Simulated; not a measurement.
# A sublattice moved along a line in AlGaAs2

Theory: DFT r2SCAN, scalar-relativistic, plane waves, PAW. Settings: plane waves to 500 eV, k-mesh 12×12×12 (Γ-centred), Gaussian smearing 0.05 eV. No spin polarisation. Energies are free energies at this smearing, counted from the undisturbed cell; pressure is positive in compression.

The undisturbed cell (relaxed at this level; it needn't be the usual structure):

```
Al Ga As
1.0
     2.00591    1.15811    6.55025
    -2.00591    1.15811    6.55025
     0.00000   -2.31622    6.55025
Al Ga As
1 1 2
Cartesian
  0.0000 0.0000 19.6449
  0.0000 0.0000 9.8295
  0.0000 0.0000 2.4536
  0.0000 0.0000 12.2862
```

Every Al atom is moved by x along the Cartesian unit vector (0.000, 0.000, 1.000); the cell and all other atoms stay fixed.

```csv
x (Å),ΔE (meV/cell)
-0.2000,185.4
-0.1000,51.4
0.0000,0.0
0.0500,14.9
0.1500,148.3
```

Problem. Predict the gap on the mesh (eV) at each point.

Solution.
```
  x (Å) gap on the mesh (eV)
-0.2000                  1.22
-0.1000                  1.29
 0.0000                  1.34
 0.0500                  1.27
 0.1500                  1.03
```

Time and hardware: 5 of the runs behind this (r2SCAN single point; inputs of 4 atoms) took 68 to 76 s of wall time each (median 71 s), on one thread of Intel Xeon at 2.7 GHz. The hosts were shared with other jobs. The program was a development build.
